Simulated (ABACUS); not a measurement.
# CrSe2 under changes of volume

One of the cells (20.744 Å³/atom); the others are scaled copies at fixed shape and fractional positions:

```
CELL_PARAMETERS angstrom
3.52807 0.00000 0.00000
-1.76403 3.05539 0.00000
0.00000 0.00000 5.77303
ATOMIC_POSITIONS crystal
Se 0.33333 0.66667 0.24715
Se 0.66667 0.33333 0.75285
Cr 0.00000 0.00000 0.00000
```

The cell comes from a database or a generator and needn't be the stable form of this composition.

| Quantity | Value |
| --- | --- |
| Program | ABACUS 3.10.1 |
| Functional | PBE |
| Potentials or basis | PseudoDojo NC SR 0.4.1 PBE standard |
| Cutoff | 1293 eV |
| Density cutoff | 5170 eV |
| Basis | plane waves |
| k mesh | 9 × 9 × 5 |
| Occupations | fermi-dirac, width 0.05 eV |
| Spin | collinear spin, ferromagnetic start |
| Starting moments | [0.0, 0.0, 3.0] μB |

```csv
volume (Å³/atom),energy over the lowest point (meV/atom),pressure (GPa),moment (μB per cell),largest force (eV/Å)
19.499,26.76,6.5,2.20,0.745
19.914,?,?,?,?
20.329,4.12,2.5,2.22,0.329
20.744,0.00,0.8,2.24,0.144
21.159,0.03,-0.7,2.25,0.028
21.573,3.78,-2.1,2.25,0.186
21.988,10.86,-3.3,2.26,0.334
```

Task: What does the run at 19.914 Å³/atom give?

Result: Energy over the lowest point 12.87 meV/atom; pressure 4.4 GPa; moment 2.21 μB per cell; largest force 0.527 eV/Å.

Worked out: A Birch-Murnaghan fit of order 3 (a polynomial in V^(-2/3)) to the other rows has its minimum at 20.95 Å³/atom with B0 = V·E''(V) = 77 GPa and B' = 4.5 at fixed shape and positions, which overstates the stiffness. It gives 12.86 meV/atom at 19.914 Å³/atom, against the run's 12.87, and -dE/dV = 4.3 GPa, against 4.4. A straight line through the other rows of the moment, of slope 0.0245 μB per Å³/atom, gives 2.21 μB, against the run's 2.21.

Energies are extrapolated to zero smearing.

Caveats: this functional lacks dispersion, which binds the layers, so the pressure and a relaxed spacing across them are unreliable; a cell with one magnetic atom can't hold antiferromagnetic order, which such compounds often take.

Run times: 7 timed runs behind this (PBE equation of state; inputs of 3 atoms) needed 91 s to 1.8 min of wall time each (median 95 s), on 4 MPI ranks of Intel Xeon 6975P-C (Granite Rapids). Launch command: `OMP_NUM_THREADS=1 mpirun -np 4 abacus > log`. The hosts were shared with other jobs, which can slow a run.
